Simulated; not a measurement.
A plane-wave DFT run (scalar-relativistic PAW potentials unless the input names others): input and command.

```yaml
crystal:
  lattice:
    - [3.8180668317, 0.0, 0.0]
    - [0.0, 3.8180668317, 0.0]
    - [0.0, 0.0, 5.3672270781]
  atoms:
    - { symbol: "Y", position: [0.5, 0.0, 0.7116730136] }
    - { symbol: "Y", position: [0.0, 0.5, 0.2883269864] }
    - { symbol: O, position: [0.0, 0.0, 0.5] }
    - { symbol: O, position: [0.5, 0.5, 0.5] }
    - { symbol: F, position: [0.5, 0.5, 0.0] }
    - { symbol: F, position: [0.0, 0.0, 0.0] }
basis:
  ecutwfc: 420
kpoints:
  mp_grid: { grid: [6, 6, 4] }
hamiltonian:
  xc: pbesol
scf:
  occupations: { method: gaussian, width: 0.02 }
  mixing_beta: 400
  max_iter: 75
output:
  forces: true
  eigenvalues: true
  stress: true
```

```bash
dft run input.yaml --threads 1 --pin off --max-ram 2560MiB --backend cpu --events-out ev --progress --plain --runs-dir out
```

What will the program do with this input?

The program refuses it, because of a keyword of another program (scf.mixing_beta: not typed → 400). Without that key it is accepted.

Abridged log:
```
Error: YAML parse error: error: line 21 column 3: unknown field `mixing_beta`, expected one of max_iter, algorithm, n_extra_bands, self_checks, convergence, lower_state_search, omitted_lower_state_checks, lower_solution_reach, mixing, occupations, eigensolver, initial_density, exx
  --> <input>:21:3
   |
19 | scf:
20 |   occupations: { method: gaussian, width: 0.02 }
21 |   mixing_beta: 400
   |   ^ unknown field `mixing_beta`, expected one of max_iter, algorithm, n_extra_bands, self_checks, convergence, lower_state_search, omitted_lower_state_checks, lower_solution_reach, mixing, occupations, eigensolver, initial_density, exx
22 |   max_iter: 75
23 | output:
   |
```